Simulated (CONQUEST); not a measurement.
The system is HfS2.

```
Hf S
1.0
     3.63966    0.00000    0.00000
     0.00000    6.05556    0.00000
     0.00000    0.00000    6.30408
Hf S
2 4
Direct
  0.00000 0.00000 0.00000
  0.50000 0.00000 0.50000
  0.00000 0.23605 0.66667
  0.50000 0.23605 0.16667
  0.00000 0.76395 0.33333
  0.50000 0.76395 0.83333
```

The cell is a database's computed one.

Base run:

| Item | Value |
| --- | --- |
| Program | CONQUEST 1.3 |
| Functional | PBE |
| Potentials or basis | PseudoDojo NC PBE, SZP, grid cutoff 120 Ha |
| k mesh | 7 × 5 × 4 |
| Occupations | fermi-dirac, width 0.05 eV |
| Spin | no spin polarisation |

Its results: band gap on the k mesh 1.06 eV; pressure 2.4 GPa; largest force 0.600 eV/Å.

After a change of settings the same cell gave: band gap on the k mesh 1.02 eV; pressure 3.7 GPa; largest force 0.449 eV/Å. Which change was it?
A. k mesh from 7 × 5 × 4 to 9 × 6 × 5
B. k mesh from 7 × 5 × 4 to 5 × 3 × 3
C. potentials or basis from PseudoDojo NC PBE, SZP, grid cutoff 120 Ha to PseudoDojo NC PBE, SZ, grid cutoff 120 Ha
D. potentials or basis from PseudoDojo NC PBE, SZP, grid cutoff 120 Ha to PseudoDojo NC PBE, DZ, grid cutoff 120 Ha

C.

Caveats: the atomic basis is small; spin-orbit coupling is left out, which moves the levels of the heavy elements; an odd mesh through Γ misses points on the zone boundary, where band edges often lie; this functional lacks dispersion, which binds the layers, so the pressure and a relaxed spacing across them are unreliable; the basis of atomic orbitals isn't converged, which shifts pressures, moduli and gaps.

Time and hardware: 8 timed runs behind this (PBE single point) took 16 to 57 s of wall time each (median 34 s), on one thread of AMD EPYC 9R14 (Zen 4) or Intel Xeon Platinum 8488C (Sapphire Rapids). Launch command: `Conquest`. The hosts were shared, so the times are rough.
